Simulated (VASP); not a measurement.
Here is a VASP 6.6.1 calculation.

File INCAR:

```
SYSTEM = TiO
PREC = Accurate ; ENCUT = 520
EDIFF = 1E-6 ; ISMEAR = -1
SIGMA = 0.05 ; LREAL = .False.
LASPH = .True. ; NELM = 60
ALGO = Normal ; ISIF = 2
LWAVE = .False. ; LCHARG = .False.
LMAXMIX = 4 ; METAGGA = RSCAN
LMIXTAU = .True.
```

KPOINTS

```
Automatic mesh
0
Gamma
  10 10 8
  0 0 0
```

The input POSCAR:

```
TiO
1.0
    3.0310000000      0.0000000000      0.0000000000
   -1.5155000000      2.6249229989      0.0000000000
    0.0000000000      0.0000000000      3.2377000000
Ti O
1 1
Direct
    0.6666666667      0.3333333333      0.0000000000
    0.0000000000      0.0000000000      0.5000000000
```

File KPOINTS_OPT:

```
path GMKGALHA,LM,KH
10
line-mode
reciprocal
 0.0000000000  0.0000000000  0.0000000000  G
 0.5000000000  0.0000000000  0.0000000000  M

 0.5000000000  0.0000000000  0.0000000000  M
 0.3333333333  0.3333333333  0.0000000000  K

 0.3333333333  0.3333333333  0.0000000000  K
 0.0000000000  0.0000000000  0.0000000000  G

 0.0000000000  0.0000000000  0.0000000000  G
 0.0000000000  0.0000000000  0.5000000000  A

 0.0000000000  0.0000000000  0.5000000000  A
 0.5000000000  0.0000000000  0.5000000000  L

 0.5000000000  0.0000000000  0.5000000000  L
 0.3333333333  0.3333333333  0.5000000000  H

 0.3333333333  0.3333333333  0.5000000000  H
 0.0000000000  0.0000000000  0.5000000000  A

 0.5000000000  0.0000000000  0.5000000000  L
 0.5000000000  0.0000000000  0.0000000000  M

 0.3333333333  0.3333333333  0.0000000000  K
 0.3333333333  0.3333333333  0.5000000000  H
```

Potentials or basis: VASP PAW PBE potentials, release 64 (Ti_sv, O).

Command:

```sh
$ cat potpaw_PBE.64/Ti_sv/POTCAR potpaw_PBE.64/O/POTCAR > POTCAR
$ mpirun -np 1 vasp_std > vasp.out
```

Q: Predict the band gap along the path.

A: 0.16 eV, direct.

Q: Predict the pressure.

A: -39.8 GPa.

Q: What does it give for the band gap on the k mesh?

A: 0.16 eV, direct.

Stress tensor (GPa, compression positive):
```
-32.64   0.00   0.00
  0.00 -32.64   0.00
  0.00   0.00 -54.02
```

Caveat: the pressure on the cell as given is tens of GPa; the PAW data sets were made with another functional, which shifts forces and pressure a little.

Timing: the rSCAN band structure behind this (2 atoms in its input) took 50 s (wall time) on one MPI rank of Intel Xeon 6975P-C (Granite Rapids). The host was shared with other jobs, which can slow a run.
